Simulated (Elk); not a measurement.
# InP (F-43m) in Elk: notebook, part 2 of 2

Elk 11.2.3 (patched build).

**5. Band structure, PBE**

The input, elk.in:

```
tasks
  0
  21

xctype
  20

rgkmax
  10.0

gmaxvr
  20.0

lmaxapw
  10

lmaxo
  8

nrmtscf
  1.5

nxlo
  2

lorbcnd
  .true.

nempty
  8

epspot
  1e-06

epsengy
  1e-05

maxscl
  120

stype
  3

swidth
  0.001837466

solscf
  100

tforce
  .true.

plot1d
  10 80
  0.0 0.0 0.0
  0.5 0.0 0.5
  0.5 0.25 0.75
  0.375 0.375 0.75
  0.0 0.0 0.0
  0.5 0.5 0.5
  0.625 0.25 0.625
  0.5 0.25 0.75
  0.5 0.5 0.5
  0.375 0.375 0.75

sppath
  './'

avec
  0.00000000000 5.53784240822 5.53784240822
  5.53784240822 0.00000000000 5.53784240822
  5.53784240822 5.53784240822 0.00000000000

atoms
  2
  'In.in'
  1
  0.0000000000 0.0000000000 0.0000000000   0.000 0.000 0.000
  'P.in'
  1
  0.7500000000 0.7500000000 0.7500000000   0.000 0.000 0.000

ngridk
  5 5 5
```

The input, In.in:

```
 'In'                                       : spsymb
 'indium'                                   : spname
  -49.0000                                  : spzn
   209300.4102                              : spmass
  0.285714E-06    2.4300    54.7600    600    : rminsp, rmt, rmaxsp, nrmt
  16                                        : nstsp
   1   0   1   2.00000  T                   : nsp, lsp, ksp, occsp, spcore
   2   0   1   2.00000  T
   2   1   1   2.00000  T
   2   1   2   4.00000  T
   3   0   1   2.00000  T
   3   1   1   2.00000  T
   3   1   2   4.00000  T
   3   2   2   4.00000  T
   3   2   3   6.00000  T
   4   0   1   2.00000  T
   4   1   1   2.00000  F
   4   1   2   4.00000  F
   4   2   2   4.00000  F
   4   2   3   6.00000  F
   5   0   1   2.00000  F
   5   1   1   1.00000  F
   1                                        : apword
    0.1500   0  F                           : apwe0, apwdm, apwve
   0                                        : nlx
   5                                        : nlorb
   0   2                                    : lorbl, lorbord
    0.1500   0  F                           : lorbe0, lorbdm, lorbve
    0.1500   1  F
   1   2                                    : lorbl, lorbord
    0.1500   0  F                           : lorbe0, lorbdm, lorbve
    0.1500   1  F
   2   2                                    : lorbl, lorbord
    0.1500   0  F                           : lorbe0, lorbdm, lorbve
    0.1500   1  F
   1   2                                    : lorbl, lorbord
    0.1500   0  F                           : lorbe0, lorbdm, lorbve
   -2.7840   0  T
   2   2                                    : lorbl, lorbord
    0.1500   0  F                           : lorbe0, lorbdm, lorbve
   -0.6687   0  T
```

The input, P.in:

```
 'P'                                        : spsymb
 'phosphorus'                               : spname
  -15.0000                                  : spzn
   56461.71230                              : spmass
  0.516398E-06    2.0600    39.7177    400    : rminsp, rmt, rmaxsp, nrmt
   7                                        : nstsp
   1   0   1   2.00000  T                   : nsp, lsp, ksp, occsp, spcore
   2   0   1   2.00000  T
   2   1   1   2.00000  T
   2   1   2   4.00000  T
   3   0   1   2.00000  F
   3   1   1   1.00000  F
   3   1   2   2.00000  F
   1                                        : apword
    0.1500   0  F                           : apwe0, apwdm, apwve
   0                                        : nlx
  4    : nlorb
   0   2                                    : lorbl, lorbord
    0.1500   0  F                           : lorbe0, lorbdm, lorbve
    0.1500   1  F
   1   2                                    : lorbl, lorbord
    0.1500   0  F                           : lorbe0, lorbdm, lorbve
    0.1500   1  F
   0   2                                    : lorbl, lorbord
    0.1500   0  F                           : lorbe0, lorbdm, lorbve
   -0.5151   0  T
   2   2
    0.3000   0  F
    0.3000   1  F
```

Potentials or basis: APW+lo converged.

Started as:

```console
$ OMP_NUM_THREADS=2 elk
```

INFO.OUT:

```text
┌─────────────────────────┐
│ Elk code version 11.2.3 │
└─────────────────────────┘

All units are atomic (Hartree, Bohr, etc.)

┌─────────────────────────────────────────────────┐
│ Ground-state run starting from atomic densities │
└─────────────────────────────────────────────────┘

Lattice vectors :
   0.000000000       5.537842408       5.537842408
   5.537842408       0.000000000       5.537842408
   5.537842408       5.537842408       0.000000000

Reciprocal lattice vectors :
 -0.5672954234      0.5672954234      0.5672954234
  0.5672954234     -0.5672954234      0.5672954234
  0.5672954234      0.5672954234     -0.5672954234

Unit cell volume      :    339.6657631
Brillouin zone volume :   0.7302773503

Muffin-tin inner radius fraction :   0.1000000000E-01

Nuclei treated as point charges

Species : 1 (In)
 parameters loaded from : In.in
 name : indium
 nuclear charge    :   -49.00000000
 electronic charge :    49.00000000
 atomic mass :    209300.4102
 muffin-tin radius :    2.430000000
 number of radial points in muffin-tin :    897
 inner part over the whole radius :   0.9853097196E-02
 number on inner part of muffin-tin    :    644
 approximate nuclear radius :   0.8768807633E-04
 number of mesh points to nuclear radius :    337
 atomic positions (lattice), magnetic fields (Cartesian) :
  1 :   0.00000000  0.00000000  0.00000000    0.00000000  0.00000000  0.00000000

Species : 2 (P)
 parameters loaded from : P.in
 name : phosphorus
 nuclear charge    :   -15.00000000
 electronic charge :    15.00000000
 atomic mass :    56461.71230
 muffin-tin radius :    2.060000000
 number of radial points in muffin-tin :    597
 inner part over the whole radius :   0.9971166178E-02
 number on inner part of muffin-tin    :    421
 approximate nuclear radius :   0.6081821256E-04
 number of mesh points to nuclear radius :    199
 atomic positions (lattice), magnetic fields (Cartesian) :
  1 :   0.75000000  0.75000000  0.75000000    0.00000000  0.00000000  0.00000000

Total number of atoms per unit cell :    2
Total muffin-tin volume :    96.72219432
 ratio of muffin-tin to unit cell volume :   0.2847569724

Spin treatment :
 spin-unpolarised

Number of Bravais lattice symmetries :   48
Number of crystal symmetries         :   24
Crystal has no inversion symmetry
Complex Hermitian eigensolver will be used

k-point grid :      5     5     5
k-point offset :    0.000000000       0.000000000       0.000000000
k-point set is reduced with full crystal symmetry group
Total number of k-points :       14

Muffin-tin radius times maximum |G+k| :    10.00000000
 using average radius
Maximum |G+k| for APW functions       :    4.454342984
Maximum (1/2)|G+k|²                   :    9.920585711
Maximum |G| for potential and density :    20.00000000
Constant for pseudocharge density :   12
 order of it for each species :   19  19
 order of it for pair densities of each species (exact exchange by exxq0 0: 21) :   19  16
Radial integration step length :    1

G-vector grid sizes :     50    50    50
Number of G-vectors :    45767

Maximum angular momentum used for
 APW functions            :   10
 outer part of muffin-tin :    8
 inner part of muffin-tin :    2

Total nuclear charge    :   -64.00000000
Total core charge       :    40.00000000
Total valence charge    :    24.00000000
Total excess charge     :    0.000000000
Total electronic charge :    64.00000000

Effective Wigner radius, rₛ :    1.082084219

Number of empty states         :     16
Total number of valence states :     29
Total number of core states    :     40

Conduction state local-orbitals added automatically
Third-order local-orbitals added for an l without core states : F
Total number of local-orbitals :    221

Exchange-correlation functional :     20     0     0
 Perdew-Burke-Ernzerhof, Phys. Rev. Lett. 77, 3865 (1996)
 gradient requirement :    1
 generalised gradient approximation (GGA)

Smearing type :    3
[... 16 lines left out ...]

Energies :
 Fermi                       :     0.87096474004946E-01
 sum of occupied eigenvalues :     -3631.9298979383
 electron kinetic            :      6080.3906634597
 core electron kinetic       :      5864.1676692308
 Coulomb                     :     -11985.372232140
 Coulomb potential           :     -9475.6566101835
 nuclear-nuclear             :     -596.74385384022
 electron-nuclear            :     -13311.829840020
 Madelung                    :     -7247.5439270484
 xc potential                :     -236.66395121454
 exchange                    :     -175.76680673162
 correlation                 :     -3.2318858108577
 electron entropic           :    -0.11167234578332E-10
 total energy                :     -6083.9802612229

Density of states at Fermi energy :   0.1638306997E-06
 (states/Hartree/unit cell)
[... 6 lines left out ...]
Charges :
 core                        :    40.00000000
 valence                     :    24.00000000
 interstitial                :    3.957110203
 muffin-tins (core leakage)
  species : 1 (In)
   atom 1                    :    46.81788327     (  0.5712444754E-03)
  species : 2 (P)
   atom 1                    :    13.22500653     (  0.7058499285E-03)
 total in muffin-tins        :    60.04288980
 total calculated charge     :    63.99883491
 total charge                :    64.00000000
 error                       :   0.1165087675E-02

┌─────────────────┐
│ Loop number : 2 │
└─────────────────┘

Energies :
 Fermi                       :     0.88385077719446E-01
 sum of occupied eigenvalues :     -3631.8964217327
 electron kinetic            :      6079.4150309208
 core electron kinetic       :      5863.4323716171
 Coulomb                     :     -11985.388566453
 Coulomb potential           :     -9475.6164720946
 nuclear-nuclear             :     -596.74385384022
 electron-nuclear            :     -13311.900751471
 Madelung                    :     -7247.5803304060
 xc potential                :     -235.69498055888
 exchange                    :     -175.76690612690
 correlation                 :     -3.2319619903885
 electron entropic           :    -0.12293065829677E-10
 total energy                :     -6084.9724036498

Density of states at Fermi energy :   0.1813343026E-06
 (states/Hartree/unit cell)
[... 6 lines left out ...]
Charges :
 core                        :    40.00000000
 valence                     :    24.00000000
 interstitial                :    3.959092581
 muffin-tins (core leakage)
  species : 1 (In)
   atom 1                    :    46.82109878     (  0.5708188693E-03)
  species : 2 (P)
   atom 1                    :    13.21980864     (  0.7064163293E-03)
 total in muffin-tins        :    60.04090742
 total calculated charge     :    63.99883429
 total charge                :    64.00000000
 error                       :   0.1165711357E-02

RMS change in Kohn-Sham potential (target) :    6.120653334     (  0.1000000000E-05)
Absolute change in total energy (target)   :   0.9921424269     (  0.1000000000E-04)

[... 14 loops left out; their totals and residuals stand in TOTENERGY.OUT and RMSDVS.OUT ...]

┌──────────────────┐
│ Loop number : 17 │
└──────────────────┘

Energies :
 Fermi                       :     0.20650236282794
 sum of occupied eigenvalues :     -3626.1006273954
 electron kinetic            :      6080.8167807398
 core electron kinetic       :      5863.4393390105
 Coulomb                     :     -11985.312264090
 Coulomb potential           :     -9473.5528155484
 nuclear-nuclear             :     -596.74385384022
 electron-nuclear            :     -13313.564196256
 Madelung                    :     -7248.5358563156
 xc potential                :     -233.36459258681
 exchange                    :     -175.73988664421
 correlation                 :     -3.2355367347917
 electron entropic           :    -0.53056051143489E-08
 total energy                :     -6083.4709067343

Density of states at Fermi energy :   0.1166355885E-03
 (states/Hartree/unit cell)
[... 6 lines left out ...]
Charges :
 core                        :    40.00000000
 valence                     :    24.00000000
 interstitial                :    4.055140106
 muffin-tins (core leakage)
  species : 1 (In)
   atom 1                    :    46.97337499     (  0.5526019254E-03)
  species : 2 (P)
   atom 1                    :    12.97148491     (  0.7163452139E-03)
 total in muffin-tins        :    59.94485989
 total calculated charge     :    63.99880528
 total charge                :    64.00000000
 error                       :   0.1194724917E-02

RMS change in Kohn-Sham potential (target) :   0.7834510766E-06 (  0.1000000000E-05)
Absolute change in total energy (target)   :   0.1481657819E-06 (  0.1000000000E-04)

Convergence targets achieved

┌──────────────────┐
│ Loop number : 18 │
└──────────────────┘

Energies :
 Fermi                       :     0.20650241371768
 sum of occupied eigenvalues :     -3626.1006243772
 electron kinetic            :      6080.8167831551
 core electron kinetic       :      5863.4393404993
 Coulomb                     :     -11985.312264062
 Coulomb potential           :     -9473.5528153869
 nuclear-nuclear             :     -596.74385384022
 electron-nuclear            :     -13313.564196177
 Madelung                    :     -7248.5358563687
 xc potential                :     -233.36459214546
 exchange                    :     -175.73988664282
 correlation                 :     -3.2355367347787
 electron entropic           :    -0.53056035824547E-08
 total energy                :     -6083.4709042899

Density of states at Fermi energy :   0.1166355521E-03
 (states/Hartree/unit cell)
[... 6 lines left out ...]
Charges :
 core                        :    40.00000000
 valence                     :    24.00000000
 interstitial                :    4.055140104
 muffin-tins (core leakage)
  species : 1 (In)
   atom 1                    :    46.97337499     (  0.5526019224E-03)
  species : 2 (P)
   atom 1                    :    12.97148490     (  0.7163452062E-03)
 total in muffin-tins        :    59.94485990
 total calculated charge     :    63.99880528
 total charge                :    64.00000000
 error                       :   0.1194724908E-02

┌──────────────────────────────┐
│ Self-consistent loop stopped │
└──────────────────────────────┘

Warning : core states of species 1 leak from the muffin-tin :   0.5526019224E-03

Warning : core states of species 2 leak from the muffin-tin :   0.7163452062E-03

Wrote STATE.OUT

Warning : forces can be off the total's slope at a low rgkmax or by a GGA

Forces :
 species :    1 (In)
  atom :    1
   Hellmann-Feynman          :     0.00000000    0.00000000    0.00000000
   IBS                       :    -0.00000000   -0.00000000   -0.00000000
   total force               :    -0.00000000    0.00000000   -0.00000000
   total magnitude           :     0.00000000
 species :    2 (P)
  atom :    1
   Hellmann-Feynman          :     0.00000000    0.00000000   -0.00000000
   IBS                       :    -0.00000000   -0.00000000    0.00000000
   total force               :     0.00000000   -0.00000000    0.00000000
   total magnitude           :     0.00000000
```

It took 90 s on 2 threads of Arm Neoverse V1, shared host; peak memory 0.22 GiB.

These settings aren't checked as converged: the numbers below hold their error.

What came out:

* Free energy: -165539.6765 eV
* Band gap on the k mesh: 1.25 eV, direct
* Band gap along the path: 1.25 eV, direct

Caveat: spin-orbit coupling is left out, which moves the levels of the heavy elements; some core charge leaks from the spheres.

**6. How close it comes**

Step 2. Measured gap of InP: 1.4236 eV (direct; 1.6 K; a printed reference work, data compilation). This calculation gives 0.71 eV (-0.72 eV). Spin-orbit coupling on In is left out. The value is that of PBE, without temperature or zero-point motion. Semilocal functionals fall short of measured gaps as a rule.
